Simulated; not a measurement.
# Strain and field gradients in Hf3N4

Cell: an entry of the Crystallography Open Database (COD), its atoms then relaxed with PBE in this cell.

```yaml
crystal:
  lattice:
    - [-3.35050, 3.35050, 3.35050]
    - [3.35050, -3.35050, 3.35050]
    - [3.35050, 3.35050, -3.35050]
  atoms:
    - { symbol: Hf, position: [0.25000, 0.62500, 0.37500] }
    - { symbol: Hf, position: [0.37500, 0.25000, 0.62500] }
    - { symbol: Hf, position: [0.75000, 0.87500, 0.12500] }
    - { symbol: Hf, position: [0.12500, 0.75000, 0.87500] }
    - { symbol: Hf, position: [0.62500, 0.37500, 0.25000] }
    - { symbol: Hf, position: [0.87500, 0.12500, 0.75000] }
    - { symbol: N, position: [0.13556, 0.13556, 0.13556] }
    - { symbol: N, position: [0.86444, 0.50000, 0.00000] }
    - { symbol: N, position: [0.50000, 0.00000, 0.36444] }
    - { symbol: N, position: [0.00000, 0.86444, 0.50000] }
    - { symbol: N, position: [0.36444, 0.50000, 0.00000] }
    - { symbol: N, position: [0.63556, 0.63556, 0.63556] }
    - { symbol: N, position: [0.00000, 0.36444, 0.50000] }
    - { symbol: N, position: [0.50000, 0.00000, 0.86444] }
```

Atom numbers follow the list; atoms alike are taken as one site, whose name carries the number of the first.

Computed with an electronic-structure code: DFT, PBE, plane waves and PAW, scalar-relativistic, 420 eV cutoff, Γ-centred 6×6×6 k-points, Fermi–Dirac smearing 0.02 eV.

The cell is stretched along z (the third Cartesian axis of the run's cell), x and y held, and the ions relax again each time.

1 of the 2 sets of like atoms is followed.

| strain along z (%) | N: V along z (10²¹ V/m²) |
| --- | --- |
| -3 | -0.66 |
| -2 | ? |
| -1 | -0.22 |
| 0 | 0.00 |
| +1 | 0.21 |
| +2 | 0.42 |
| +3 | 0.62 |

Question: Estimate the row at -2 % from the others.

Answer: N: -0.44. Worked for N: a straight line through the other 6 rows has a slope of 0.214 × 10²¹ V/m² per per cent of strain and gives -0.43 at -2 %, against -0.44 from the run, so the response is nearly linear here.

Without spin–orbit coupling the gradients at and beside Hf can be off by some per cent, at some sites by more.

Run times: 7 timed runs behind this (inputs of 14 atoms) took 43 to 99 s of wall time each (median 70 s), on 4 threads of Arm Neoverse V1. Launch command: `dft run input.yaml --threads 4 --pin off --max-ram 8192MiB --backend cpu --events-out ev --progress --plain --runs-dir out`. The hosts were shared, so the times are rough. The program was a development build.
